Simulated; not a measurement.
**GaAsO4: Electric field gradients**

The cell is a computed structure from the Materials Project (it need not be an observed phase), its atoms then relaxed with PBE in this cell.

Space group P3_121 (No. 152); a = 4.9859, c = 11.4627 Å, γ = 120.00°.

| site | Wyckoff | site symmetry | x | y | z |
| --- | --- | --- | --- | --- | --- |
| Ga | 3a | .2. | 0.4481 | 0.0000 | 0.3333 |
| As | 3b | .2. | 0.4460 | 0.0000 | 0.8333 |
| O7 | 6c | 1 | 0.3005 | 0.3914 | 0.1304 |
| O13 | 6c | 1 | 0.3923 | 0.3224 | 0.3811 |

One atom of each set is listed.

Computed with an electronic-structure code: DFT, r2SCAN, plane waves and PAW, scalar-relativistic, 500 eV cutoff, Γ-centred 5×5×2 k-points, Fermi–Dirac smearing 0.02 eV.

V_zz is the principal component of the electric field gradient with the largest magnitude, η = (V_xx − V_yy)/V_zz and C_Q = eQV_zz/h.

⁷¹Ga: I = 3/2, Q = 107.0 mb; ⁷⁵As: I = 3/2, Q = 311.0 mb; ¹⁷O: I = 5/2, Q = -25.58 mb. Q values from Pyykkö, Mol. Phys. 116, 1328 (2018).

Problem. Give the quadrupolar parameters of the distinct sites.

Solution. 

```json
{"site": "Ga", "atoms": "3", "first shell": "4 O at 1.85–1.86 Å", "V_zz (10²¹ V/m²)": "-2.19", "η": "0.45", "C_Q (MHz)": "-5.67"}
{"site": "As", "atoms": "3", "first shell": "4 O at 1.70–1.71 Å", "V_zz (10²¹ V/m²)": "-1.00", "η": "0.12", "C_Q (MHz)": "-7.50"}
{"site": "O7", "atoms": "6", "first shell": "1 As at 1.70 Å, 1 Ga at 1.86 Å, angle 126°", "V_zz (10²¹ V/m²)": "14.06", "η": "0.48", "C_Q (MHz)": "-8.70"}
{"site": "O13", "atoms": "6", "first shell": "1 As at 1.71 Å, 1 Ga at 1.85 Å, angle 127°", "V_zz (10²¹ V/m²)": "14.05", "η": "0.55", "C_Q (MHz)": "-8.69"}
```

At O7 and O13 V_zz points along the shorter of its two bonds, to As (within 12°) in each case.

The largest force is 0.6 eV/Å, so the atoms aren't at the calculated equilibrium and relaxing them would move these values.

Timing: the run behind this (18 atoms in its input) took 51 s of wall time on one thread of Intel Xeon Platinum 8375C (Ice Lake). Command: `dft run input.yaml --threads 1 --pin off --max-ram 2560MiB --backend cpu --events-out ev --progress --plain --runs-dir out`. The host was shared, and the program was a development build.
